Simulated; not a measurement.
# CoO2 (P-3m1): one cell, many starting occupations (series 2)

DFT+U has many self-consistent solutions. How far apart do the states of CoO2 (P-3m1) lie when only the starting occupations change? Cell and atoms stay fixed.

Computed with an electronic-structure code (DFT PBE+U (U = 2 eV, J = 0.5 eV on Co d), plane waves, PAW, unless a step's input says otherwise).

### Step 1. The system as given

The structure is trigonal, space group P-3m1 (No. 164). The conventional cell has a = 2.821 Å, b = 2.821 Å, c = 4.240 Å, α = 90.00°, β = 90.00°, γ = 120.00°. Co (site symmetry -3m) is surrounded by 6 O at 1.84 Å. O (site symmetry 3m) has 3 Co at 1.84 Å as nearest neighbours.

Coordinates:

```cif
data_structure
_symmetry_space_group_name_H-M 'P 1'
_symmetry_Int_Tables_number 1
_cell_length_a 2.8208
_cell_length_b 2.8208
_cell_length_c 4.2403
_cell_angle_alpha 90.000
_cell_angle_beta 90.000
_cell_angle_gamma 120.000
_cell_volume 29.22
loop_
_atom_site_label
_atom_site_type_symbol
_atom_site_fract_x
_atom_site_fract_y
_atom_site_fract_z
_atom_site_occupancy
Co1 Co 0.00000 0.00000 0.00000 1
O1 O 0.33333 0.66667 0.20000 1
O2 O 0.66667 0.33333 0.80000 1
```

Magnetic order typed: ferromagnetic.

The runs: random orbitals: single harmonics, second filling; random orbitals: fully mixed, first filling; random orbitals: fully mixed, one electron more; random orbitals: drawn by pairs, second filling.

An earlier series on this cell reached its lowest free state from «from atoms, symmetry kept, no search», perhaps among other starts.

### Step 2. Random orbitals: single harmonics, second filling

input.yaml reads:

```yaml
crystal:
  lattice:
    - [2.82079825, 0.0, 0.0]
    - [-1.41039912, 2.44288294, 0.0]
    - [0.0, 0.0, 4.24030027]
  atoms:
    - { symbol: Co, position: [0.0, 0.0, 0.0], spin: 1.0 }
    - { symbol: O, position: [0.3333333333, 0.6666666667, 0.2] }
    - { symbol: O, position: [0.6666666667, 0.3333333333, 0.8] }
basis:
  ecutwfc: 420
  ecutrho_ratio: 4
kpoints:
  mp_grid: { grid: [8, 8, 5] }
hamiltonian:
  xc: pbe
  hubbard:
    sites:
      - { site: 0, l: d, u: 2.0, j: 0.5, starting_ns: [{ spin: up, occupation_matrix: s0up }, { spin: down, occupation_matrix: s0down }] }
    occupation_matrices:
      s0up:
        matrix:
          - [0.97, 0.0, 0.0, 0.0, 0.0]
          - [0.0, 0.97, 0.0, 0.0, 0.0]
          - [0.0, 0.0, 0.97, 0.0, 0.0]
          - [0.0, 0.0, 0.0, 0.02, 0.0]
          - [0.0, 0.0, 0.0, 0.0, 0.02]
      s0down:
        matrix:
          - [0.02, 0.0, 0.0, 0.0, 0.0]
          - [0.0, 0.97, 0.0, 0.0, 0.0]
          - [0.0, 0.0, 0.02, 0.0, 0.0]
          - [0.0, 0.0, 0.0, 0.97, 0.0]
          - [0.0, 0.0, 0.0, 0.0, 0.02]
    ns_hold: { iters: 12 }
scf:
  occupations: { method: gaussian, width: 0.05 }
  lower_state_search: "off"
  max_iter: 150
output:
  forces: true
  stress: true
  eigenvalues: true
  populations: true
  hubbard: { sites: [{ site: 0, l: d }] }
magnetization:
  spin_polarized: true
```

The typed matrices put 0.97 on the chosen orbitals and 0.02 on the others, and are held for 12 cycles.

Command:

```
$ dft run input.yaml --threads 2 --pin off --max-ram 3072MiB --backend cpu --events-out ev --progress --plain --runs-dir out
```

Output, cut to the lines that bear on the results:

```text
Warning: crystal.symmetry: narrowed to the stabiliser of the occupation matrices — unitary ops 12 → 4; lowered by the specified shell (site 0, l: d); largest admitted image defect 3.9e-9, smallest excluded 7.1e-1 — at a splitting's scale: the group the occupation matrices' own texture admits
Warning: RAYON_NUM_THREADS=2 ignored (pool sized by the plan → 2); use --threads N
Co: projections on atomic orbitals take those of the free atom [Ne] 3s2 3p6 3d7 4s2, of charge +0.00 (hamiltonian.pseudopotentials.projection_atoms); the dataset's partial waves leave at most 1.4e-6 of an orbital's norm unspanned inside its sphere
O: projections on atomic orbitals take those of the free atom [He] 2s2 2p4, of charge +0.00 (hamiltonian.pseudopotentials.projection_atoms); the dataset's partial waves leave at most 1.9e-8 of an orbital's norm unspanned inside its sphere
[...]
Pseudopotentials: kind: paw
Pseudopotential: Co, paw, valence charge 17, recommended cutoff 420 eV (normal), Co.paw
Pseudopotential: O, paw, valence charge 6, recommended cutoff 420 eV (normal), O.paw
Functional definition: PBE
[...]
Crystal: 3 atoms, lattice volume = 29.219 Å³
Basis set: ecut = 420 eV, 579 PW (Γ), exchange–correlation on 40×40×60 points (8 copies of the dense FFT grid, shifted against one another)
Bands: 19, of which v1, the nominal top of the filled ones, is band 15 counted from 1 (14 counted from 0)
Symmetry: 4 space group operations
k-points: 93 of 320
[...]
Starting moments: Σ|m| = 1 μB on 1 of 3 sites
[...]
SCF iter   1: F=—  HF=-6259.173348 eV  |F-HF|=—  |Δ(HF+E_count)|=         —  Δρ=2.62e-1 (↑1.59e-1 ↓2.62e-1)  dr2=4.21e1  dr2_m=9.26e-1  M=0.190 μB ∫|m|=0.326 μB  β_m=0.30  ethr=3.10e-3  ⟨swp⟩=5.6  Hψ=15512  notcnv=0
[...]
WARN: hamiltonian.hubbard: on 2 of 2 specified blocks the occupation matrix of this SCF's result fails the test of the specified filling. At site 0 ↑ (sites count from 0 in the list of atoms of the cell that this SCF solves) the least filled combination of the orbitals specified full has [...]
  site 0 (l=d) ↓: largest change of an orbital's occupation 0.7827; electrons 2.0000 specified, 3.0999 found; spectral distance 0.6633
--- Forces (eV/Å), atoms counted from 1 ---
  atom   1  Co     0.00000000     0.00000000     0.00000000
  atom   2  O      0.00000000     0.05084869     1.81787636
  atom   3  O     -0.00000000    -0.05084869    -1.81787636
[...]
--- Stress (GPa, compression-positive) ---
       14.674348       0.000000       0.000000
        0.000000      23.053676       0.558382
        0.000000       0.558479      20.858247
  P = ⅓ Tr σ = 19.5288 GPa (195.288 kbar)
--- Band table (eV; the first three rows and the last of 186) ---
  k-point 0 ↑: bands = ["-87.7536", "-51.3148", "-51.0324", "-50.5341", "-11.4734", "-8.2675", "1.8389", "2.3663", "2.4848", "5.9646", "6.1562", "7.4848", "7.5266", "7.6328", "7.9718", "11.5547", "11.6837", "16.7217", "19.8894"]
[...]
Occupation matrices written to <dir>
--- Löwdin populations: 3 sites ---
  site symbol       q [e]    m [muB]
     0     Co     15.6952     0.9360
     1      O      6.5968     0.0293
     2      O      6.5968     0.0293
  spilling = 0.003834 (of n_electrons = 29.000000)
--- Occupation matrices: 1 shell (run DFT+U table (all-electron-ortho-atomic); ε = 2.17e-3) ---
  Co0 d_3D: site group D3d (-3m)
  Co0 d_3D up     Tr n = 4.0368  λ = 0.527 0.547 0.986 0.986 0.991  [yz 0.54 Eg(1.00) | xz 0.53 Eg(1.00) | 2× xy 0.26 Eg(0.84) | z2 0.68 A1g(0.68)]
  Co0 d_3D dn     Tr n = 3.0999  λ = 0.208 0.442 0.496 0.973 0.981  [z2 0.91 A1g(0.91) | x2-y2 0.53 Eg(1.00) | xy 0.60 Eg(1.00) | yz 0.47 Eg(0.91) | xz 0.60 Eg(1.00)]
  specified occupation → Co0 d_3D up: matrix, ‖Δ‖_F = 1.2026, Tr Δ = -1.0868, displaced = 1.0872, d_λ = 0.7315; orbital distance = 1.4594
  specified occupation → Co0 d_3D dn: matrix, ‖Δ‖_F = 1.1801, Tr Δ = -1.0999, displaced = 1.1711, d_λ = 0.6633; orbital distance = 1.3878
  Tr n, λ and their labels are of the run-group-symmetrised matrices; stabiliser: 4 of 24 elements of G0×{1,Θ} (closed), max defect 1.1e-15 at τ = 4.6e-4
```

Run time: 13 s. Hardware: 2 threads of Arm Neoverse V1, shared host; peak memory 0.39 GiB.

End state: a gap on the mesh of 0.06 eV, pressure 19.5 GPa, moments in spheres Co 0.86 μB, largest force component 1.82 eV/Å, 4 symmetry operations imposed. The program reports that the typed filling wasn't kept.

How the shells are filled (orbitals counted by the eigenvalues of the occupation matrices):

| shell | channel | electrons | over 0.8 | 0.2 to 0.8 | under 0.2 |
| --- | --- | --- | --- | --- | --- |
| Co 3d (atom 1) | up | 4.04 | 3 | 2 | 0 |
| Co 3d (atom 1) | down | 3.10 | 2 | 3 | 0 |

### Step 3. Random orbitals: fully mixed, first filling

input.yaml, as its differences from that of step 2:

```diff
@@ -6,3 +6,3 @@
   atoms:
-    - { symbol: Co, position: [0.0, 0.0, 0.0], spin: 1.0 }
+    - { symbol: Co, position: [0.0, 0.0, 0.0], spin: 5.0 }
     - { symbol: O, position: [0.3333333333, 0.6666666667, 0.2] }
@@ -25,4 +25,4 @@
           - [0.0, 0.0, 0.97, 0.0, 0.0]
-          - [0.0, 0.0, 0.0, 0.02, 0.0]
-          - [0.0, 0.0, 0.0, 0.0, 0.02]
+          - [0.0, 0.0, 0.0, 0.97, 0.0]
+          - [0.0, 0.0, 0.0, 0.0, 0.97]
       s0down:
@@ -30,7 +30,7 @@
           - [0.02, 0.0, 0.0, 0.0, 0.0]
-          - [0.0, 0.97, 0.0, 0.0, 0.0]
+          - [0.0, 0.02, 0.0, 0.0, 0.0]
           - [0.0, 0.0, 0.02, 0.0, 0.0]
-          - [0.0, 0.0, 0.0, 0.97, 0.0]
+          - [0.0, 0.0, 0.0, 0.02, 0.0]
           - [0.0, 0.0, 0.0, 0.0, 0.02]
-    ns_hold: { iters: 12 }
+    ns_hold: { iters: 5 }
 scf:
```

At this filling each channel is wholly full or empty, so no choice of orbitals remains. The typed matrices put 0.97 on the chosen orbitals and 0.02 on the others, and are held for 5 cycles.

Command:

```
$ dft run input.yaml --threads 2 --pin off --max-ram 3072MiB --backend cpu --events-out ev --progress --plain --runs-dir out
```

Output:

```text
Warning: RAYON_NUM_THREADS=2 ignored (pool sized by the plan → 2); use --threads N
Co: projections on atomic orbitals take those of the free atom [Ne] 3s2 3p6 3d7 4s2, of charge +0.00 (hamiltonian.pseudopotentials.projection_atoms); the dataset's partial waves leave at most 1.4e-6 of an orbital's norm unspanned inside its sphere
O: projections on atomic orbitals take those of the free atom [He] 2s2 2p4, of charge +0.00 (hamiltonian.pseudopotentials.projection_atoms); the dataset's partial waves leave at most 1.9e-8 of an orbital's norm unspanned inside its sphere
Engine: dft, aarch64-unknown-linux-gnu
[... 4 set-up lines as earlier in the session ...]
  parameter kappa = 0.804
  parameter beta = 0.06672455060314922
  exchange = pbe_x(kappa = kappa, mu = beta*pi^2/3)
  correlation = pbe_c(beta = beta)
Crystal: 3 atoms, lattice volume = 29.219 Å³
Basis set: ecut = 420 eV, 579 PW (Γ), exchange–correlation on 40×40×60 points (8 copies of the dense FFT grid, shifted against one another)
Bands: 21, of which v1, the nominal top of the filled ones, is band 15 counted from 1 (14 counted from 0)
Symmetry: 12 space group operations
Space group: P-3m1 (ITA 164), of the structure as read, at distance tolerance 3.1e-5 Å
Magnetic group: BNS 164.85 (UNI 1315), of the structure as read, at distance tolerance 3.1e-5 Å
k-points: 40 of 320
Non-local potential: Co, projectors of the file, l = 0: 3, l = 1: 2, l = 2: 3, l = 3: 1
Non-local potential: O, projectors of the file, l = 0: 2, l = 1: 2, l = 2: 1
PAW form: soft (Blöchl's): semilocal exchange-correlation on the pseudo side does not see the compensation charge
PAW one-centre angular grid: Co, 590 points (default); XC on 64 Gauss nodes
PAW one-centre angular grid: O, 110 points (default); XC on 64 Gauss nodes
Initial density: superposition of atomic densities (chi_scale 0.1, normalization cell, long waves kept (reshape's long-wave potential 0.09 eV rms))
Starting moments: Σ|m| = 5 μB on 1 of 3 sites
Initial wavefunctions: pseudopotential atomic-orbital guess
Functional: x = pbe(κ = 0.804, μ = 0.2195149727645171), c = pbe(β = 0.06672455060314922)
SCF iter   1: F=—  HF=-6255.109864 eV  |F-HF|=—  |Δ(HF+E_count)|=         —  Δρ=3.93e-1 (↑1.47e-1 ↓3.93e-1)  dr2=1.92e1  dr2_m=1.84e1  M=1.346 μB ∫|m|=1.755 μB  β_m=0.30  ethr=3.10e-3  ⟨swp⟩=5.7  Hψ=7490  notcnv=0
preconditioner: auto → none  [metal: Δε(μ)=0.016 eV  Ē_g=16.577 eV  σ=0.050 eV  W_gap=0.18  n_scr=8 (ndim 8)  ℏωp=31.5 eV  f_vac=0.066  D(μ)=3.60/eV (n_scr^D=54)  sad-step TF]
SCF iter   2: F=—  HF=-6255.271459 eV  |F-HF|=—  |Δ(HF+E_count)|=   1.62e-1  Δρ=1.29e-1 (↑1.29e-1 ↓8.22e-2)  dr2=7.66e0  dr2_m=3.12e-1  M=3.747 μB ∫|m|=3.747 μB  β_m=0.30  ethr=3.10e-3  ⟨swp⟩=3.0  Hψ=4213  notcnv=0  defer=131
SCF iter   3: F=—  HF=-6254.663356 eV  |F-HF|=—  |Δ(HF+E_count)|=   6.08e-1  Δρ=1.11e-1 (↑1.11e-1 ↓9.42e-2)  dr2=2.31e-1  dr2_m=2.71e0  M=2.531 μB ∫|m|=2.609 μB  β_m=0.30  ethr=3.10e-3  ⟨swp⟩=2.9  Hψ=3602  notcnv=0  defer=123
SCF iter   4: F=—  HF=-6254.905550 eV  |F-HF|=—  |Δ(HF+E_count)|=   2.42e-1  Δρ=9.21e-2 (↑9.21e-2 ↓8.91e-2)  dr2=4.06e-2  dr2_m=2.17e0  M=2.231 μB ∫|m|=2.356 μB  β_m=0.30  ethr=7.95e-4  ⟨swp⟩=2.4  Hψ=3314  notcnv=0  defer=137
SCF iter   5: F=—  HF=-6255.085490 eV  |F-HF|=—  |Δ(HF+E_count)|=   1.80e-1  Δρ=7.88e-2 (↑7.88e-2 ↓7.19e-2)  dr2=1.23e-2  dr2_m=1.51e0  M=2.069 μB ∫|m|=2.233 μB  β_m=0.30  ethr=1.40e-4  ⟨swp⟩=2.3  Hψ=2929  notcnv=0  defer=145
SCF iter   6: F=—  HF=-6255.205791 eV  |F-HF|=—  |Δ(HF+E_count)|=   1.20e-1  Δρ=6.99e-2 (↑6.99e-2 ↓6.48e-2)  dr2=8.67e-3  dr2_m=1.21e0  M=1.864 μB ∫|m|=2.092 μB  β_m=0.30  ethr=4.26e-5  ⟨swp⟩=2.0  Hψ=3319  notcnv=0  defer=146
Mixer restart at iter 6: flushing history
SCF iter   7: F=—  HF=-6255.919733 eV  |F-HF|=—  |Δ(HF+E_count)|=         —  Δρ=1.02e-1 (↑7.85e-2 ↓1.02e-1)  dr2=2.16e-1  dr2_m=2.16e0  M=1.296 μB ∫|m|=1.720 μB  β_m=0.30  ethr=2.99e-5  ⟨swp⟩=1.5  Hψ=2373  notcnv=0  defer=143
SCF iter   8: F=—  HF=-6256.468981 eV  |F-HF|=—  |Δ(HF+E_count)|=   5.49e-1  Δρ=1.03e-1 (↑1.03e-1 ↓7.54e-2)  dr2=2.02e-1  dr2_m=2.10e0  M=1.012 μB ∫|m|=1.513 μB  β_m=0.30  ethr=2.99e-5  ⟨swp⟩=3.0  Hψ=3949  notcnv=0  defer=121
SCF iter   9: F=—  HF=-6256.815317 eV  |F-HF|=—  |Δ(HF+E_count)|=   3.46e-1  Δρ=7.49e-2 (↑6.72e-2 ↓7.49e-2)  dr2=4.07e-2  dr2_m=1.34e0  M=1.000 μB ∫|m|=1.375 μB  β_m=0.30  ethr=2.99e-5  ⟨swp⟩=2.4  Hψ=3587  notcnv=0  defer=130
[... 4 lines left out ...]
spin-set hold released at iteration 12 (site moments contracting): the magnetisation degrees of freedom join the quasi-Newton model from the next iteration; the mixer history was flushed
[... 5 lines left out ...]
SCF iter  18: F=—  HF=-6257.374711 eV  |F-HF|=—  |Δ(HF+E_count)|=   2.38e-4  Δρ=5.44e-4 (↑1.09e-4 ↓5.44e-4)  dr2=3.83e-5  dr2_m=2.32e-5  M=1.000 μB ∫|m|=1.010 μB  β_m=0.82  ethr=2.15e-7  ⟨swp⟩=2.1  Hψ=2675  notcnv=0  defer=137
SCF iter  19: F=—  HF=-6257.374721 eV  |F-HF|=—  |Δ(HF+E_count)|=   9.73e-6  Δρ=1.24e-4 (↑1.17e-4 ↓1.24e-4)  dr2=1.75e-6  dr2_m=3.42e-6  M=1.000 μB ∫|m|=1.010 μB  β_m=0.91  ethr=1.32e-7  ⟨swp⟩=2.0  Hψ=2223  notcnv=0  defer=137
SCF iter  20: F=—  HF=-6257.374728 eV  |F-HF|=—  |Δ(HF+E_count)|=   6.75e-6  Δρ=8.54e-5 (↑5.71e-5 ↓8.54e-5)  dr2=2.89e-6  dr2_m=5.05e-7  M=1.000 μB ∫|m|=1.010 μB  β_m=0.81  ethr=6.05e-9  ⟨swp⟩=2.0  Hψ=2670  notcnv=0  defer=137
SCF iter  21: F=—  HF=-6257.374727 eV  |F-HF|=—  |Δ(HF+E_count)|=   1.97e-7  Δρ=3.67e-5 (↑2.85e-5 ↓3.67e-5)  dr2=5.95e-7  dr2_m=6.09e-8  M=1.000 μB ∫|m|=1.010 μB  β_m=0.91  ethr=6.05e-9  ⟨swp⟩=2.0  Hψ=2472  notcnv=0  defer=137
iter 22 did not close the SCF: its close was put off for a magnetic moment that had not settled (scf_convergence_deferred on its scf_iter line)
SCF iter  22: F=-6257.374728 eV  HF=-6257.374728 eV  |F-HF|=2.40e-8  |Δ(HF+E_count)|=   2.41e-7  Δρ=1.86e-5 (↑9.69e-6 ↓1.86e-5)  dr2=5.83e-8  dr2_m=3.11e-8  M=1.000 μB ∫|m|=1.010 μB  β_m=0.95  ethr=3.45e-10  ⟨swp⟩=8.7  Hψ=8086  notcnv=0
iter 23 did not close the SCF: its close was put off for a magnetic moment that had not settled (scf_convergence_deferred on its scf_iter line)
SCF iter  23: F=-6257.374728 eV  HF=-6257.374728 eV  |F-HF|=5.38e-8  |Δ(HF+E_count)|=   1.49e-7  Δρ=1.52e-5 (↑8.58e-6 ↓1.52e-5)  dr2=8.20e-8  dr2_m=7.64e-9  M=1.000 μB ∫|m|=1.010 μB  β_m=0.89  ethr=2.01e-10  ⟨swp⟩=2.3  Hψ=5821  notcnv=0
SCF iter  24: F=—  HF=-6257.374728 eV  |F-HF|=—  |Δ(HF+E_count)|=   1.27e-7  Δρ=5.03e-5 (↑2.78e-5 ↓5.03e-5)  dr2=1.32e-6  dr2_m=3.79e-8  M=1.000 μB ∫|m|=1.010 μB  β_m=0.58  ethr=2.01e-10  ⟨swp⟩=2.0  Hψ=2716  notcnv=0  recentre
SCF iter  25: F=-6257.374728 eV  HF=-6257.374728 eV  |F-HF|=5.00e-10  |Δ(HF+E_count)|=   9.79e-8  Δρ=3.12e-6 (↑3.12e-6 ↓3.04e-6)  dr2=2.60e-9  dr2_m=1.21e-9  M=1.000 μB ∫|m|=1.010 μB  ethr=2.01e-10  ⟨swp⟩=2.2  Hψ=5571  notcnv=0
SCF 1 converged in 25 iterations: F = -6257.374728 eV  dr2 = 2.60e-9
SCF converged after 25 iterations
Magnetization: 0.9999 μB (15.0000 up, 14.0000 down)
Absolute magnetization: 1.0104 μB (∫|ρ↑−ρ↓|, with the PAW one-centre terms)
Spin contamination: 0.0033 ħ² per cell (⟨S²⟩ above its minimum at these occupations)
Per-site moments (μB) at R_I (Å): [(0.6156509969783753, 0.7574186091502266), (0.14555373043767977, 0.7574186091502266), (0.14555373043767972, 0.7574186091502266)]
Free energy (F): -6257.374728 eV
Harris-Foulkes:  -6257.374728 eV  (|F-HF|=5.00e-10)
Internal energy: -6257.370910 eV  (E = F + TS)
E sigma→0 (E₀):  -6257.372819 eV
Entropy (-TS):   -0.003818 eV (-1.273 meV/atom)
Fermi energy:    8.656268 eV
--- Per-component energies (eV) ---
  E_band       = -421.112404
  E_kinetic    = 801.385591
  E_local      = -4962.936448  (includes V_loc(G=0)·N_el)
  E_nonlocal   = 544.681693
  E_hartree    = 2068.909680
  E_xc         = -305.867656
  E_vxc        = -392.641964  (∫ρ·V_xc dr)
  E_hubbard    = 1.119065  (on-site DFT+U / exact-exchange correction)
  E_vhub       = -3.184484  (the Hubbard potential's part of the band-sum identity)
  E_paw        = -1823.760335  (= ΣΔE_a)
  E_vpaw       = -546.237646  (= ΣTr[D̂ρ^β])
  E_aug_tail   = 0.004814  (compensation charges beyond the density's cutoff)
  E_ewald      = -2580.907314
  E_smearing   = -0.003818  (= −TS)
  E_closure    = -0.000000  (closes the sum)
  Σ components = -6257.374728   (vs F -6257.374728, Δ=0.00e0)
--- DFT+U+J on-site energies (Liechtenstein; fll double counting; per corrected site; eV) ---
  site 0 (l=d): U=2.0000  J=0.5000  Tr N=7.2301  E_int=41.387395  E_dc=40.268330  E_U=1.119065
--- Specified on-site occupations, and those of the state reported ---
  electrons in the specified blocks: 4.9500 specified, 7.2301 found
  site 0 (l=d) ↓: largest change of an orbital's occupation 0.8342; electrons 0.1000 specified, 3.3000 found; spectral distance 1.4815
  site 0 (l=d) ↑: largest change of an orbital's occupation 0.4872; electrons 4.8500 specified, 3.9302 found; spectral distance 0.6898
--- Forces (eV/Å), atoms counted from 1 ---
  atom   1  Co     0.00000000     0.00000000     0.00000000
  atom   2  O      0.00000000     0.00000000     1.46099356
  atom   3  O      0.00000000    -0.00000000    -1.46099356
  max |Σ_I F_I| component: 1.85e-17 eV/Å
--- Stress (GPa, compression-positive) ---
       13.662585       0.000000       0.000000
        0.000000      13.662585      -0.000000
        0.000000      -0.000000      16.510916
  P = ⅓ Tr σ = 14.6120 GPa (146.120 kbar)
--- Band table (eV; the first three rows and the last of 80) ---
  k-point 0 ↑: bands = ["-87.2312", "-50.4659", "-50.4474", "-50.4474", "-11.6451", "-8.5076", "2.1212", "2.5067", "2.5067", "6.2851", "6.2851", "7.2872", "7.2872", "7.6532", "8.1736", "11.7618", "11.7618", "16.6793", "19.8922", "25.4528", "28.3886"]
  k-point 1 ↑: bands = ["-87.2312", "-50.4660", "-50.4474", "-50.4474", "-11.5903", "-8.6149", "2.4006", "2.5139", "2.5139", "6.2812", "6.2812", "7.0668", "7.2650", "7.2650", "8.3794", "11.7866", "11.7866", "17.1902", "19.9045", "24.8557", "28.4019"]
  k-point 2 ↑: bands = ["-87.2312", "-50.4660", "-50.4474", "-50.4474", "-11.4941", "-8.7931", "2.5256", "2.5256", "2.9555", "6.2483", "6.2751", "6.2751", "7.2302", "7.2302", "8.4970", "11.8266", "11.8266", "18.2697", "19.7189", "23.9123", "28.4474"]
  k-point 39 ↓: bands = ["-86.4454", "-49.8655", "-49.8426", "-49.4798", "-9.1857", "-9.1047", "2.3924", "2.8321", "3.7643", "5.2654", "5.7676", "6.3030", "7.9135", "8.3175", "8.6452", "11.3007", "11.4285", "21.4405", "23.8112", "24.7351", "25.1673"]
Occupation matrices written to <dir>
--- Löwdin populations: 3 sites ---
  site symbol       q [e]    m [muB]
     0     Co     15.7862     0.6219
     1      O      6.5551     0.1885
     2      O      6.5551     0.1885
  spilling = 0.003572 (of n_electrons = 29.000000)
--- Occupation matrices: 1 shell (run DFT+U table (all-electron-ortho-atomic); ε = 3.85e-3) ---
  Co0 d_3D: site group D3d (-3m)
  Co0 d_3D up     Tr n = 3.9302  λ = 0.483 0.483 0.988 0.989 0.989  [2× xz 0.27 Eg(1.00) | 3× z2 0.33 Eg(0.67)]
  Co0 d_3D dn     Tr n = 3.3000  λ = 0.471 0.471 0.649 0.854 0.854  [2× xz 0.29 Eg(1.00) | z2 1.00 A1g(1.00) | 2× x2-y2 0.29 Eg(1.00)]
  specified occupation → Co0 d_3D up: matrix, ‖Δ‖_F = 0.6898, Tr Δ = +0.9198, displaced = 0.5145, d_λ = 0.6898; orbital distance = 0.0000
  specified occupation → Co0 d_3D dn: matrix, ‖Δ‖_F = 1.4815, Tr Δ = -3.2000, displaced = 1.6000, d_λ = 1.4815; orbital distance = 0.0000
  Tr n, λ and their labels are of the run-group-symmetrised matrices; stabiliser: 12 of 24 elements of G0×{1,Θ} (closed), max defect 1.7e-15 at τ = 8.2e-4
```

Wall time 5.3 s (2 threads of Arm Neoverse V1, shared host); peak memory 0.32 GiB.

Result: no gap, pressure 14.6 GPa, moments in spheres Co 0.62; O 0.15 μB, largest force component 1.46 eV/Å, 12 symmetry operations imposed. The program reports that the typed filling wasn't kept.

How the shells are filled (orbitals counted by the eigenvalues of the occupation matrices):

| shell | channel | electrons | over 0.8 | 0.2 to 0.8 | under 0.2 |
| --- | --- | --- | --- | --- | --- |
| Co 3d (atom 1) | up | 3.93 | 3 | 2 | 0 |
| Co 3d (atom 1) | down | 3.30 | 2 | 3 | 0 |

(Continued in part 2 of 2.)
